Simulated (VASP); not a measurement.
# k-point mesh for one kind of calculation, how far the need varies

VASP 6.6.1, band structure with TB-mBJ. Wanted: band energies at the path's corners within 0.02 eV; gap on the path within 0.01 eV.

How a row was found: one setting at a time is tightened, the rest of the input stays as it is, and the loosest value from which all tighter runs agree with the tightest within half of the tolerance is taken.

| Material | Band energies at the path's corners: mesh (spacing, 1/Å) | Gap on the path: mesh (spacing, 1/Å) |
|---|---|---|
| InP (F-43m) | 7 × 7 × 7 (0.27) | 7 × 7 × 7 (0.27) |
| BP (F-43m) | 7 × 7 × 7 (0.34) | 7 × 7 × 7 (0.34) |
| CdSe (F-43m) | 5 × 5 × 5 (0.35) | 6 × 6 × 6 (0.30) |
| KI (Fm-3m) | 4 × 4 × 4 (0.39) | 4 × 4 × 4 (0.39) |
| SiC (P6_3mc) | 5 × 5 × 3 (0.47) | 5 × 5 × 3 (0.47) |
| SiC (F-43m) | 5 × 5 × 5 (0.50) | 4 × 4 × 4 (0.62) |
| LiH (Fm-3m) | 5 × 5 × 5 (0.53) | 5 × 5 × 5 (0.53) |
| ZnO (P6_3mc) | 4 × 4 × 3 (0.56) | 5 × 5 × 3 (0.45) |

The spacing is the largest over the three reciprocal axes, with the factor 2π.

Run times: 8 timed runs behind this (TB-mBJ relaxation; inputs of 2 to 4 atoms) needed 6.5 min to 1.7 h of wall time each (median 30 min), on one MPI rank of various AMD EPYC and Intel Xeon processors. Launch command: `mpirun -np 1 vasp_std > vasp.out`. The hosts were shared with other jobs, which can slow a run.
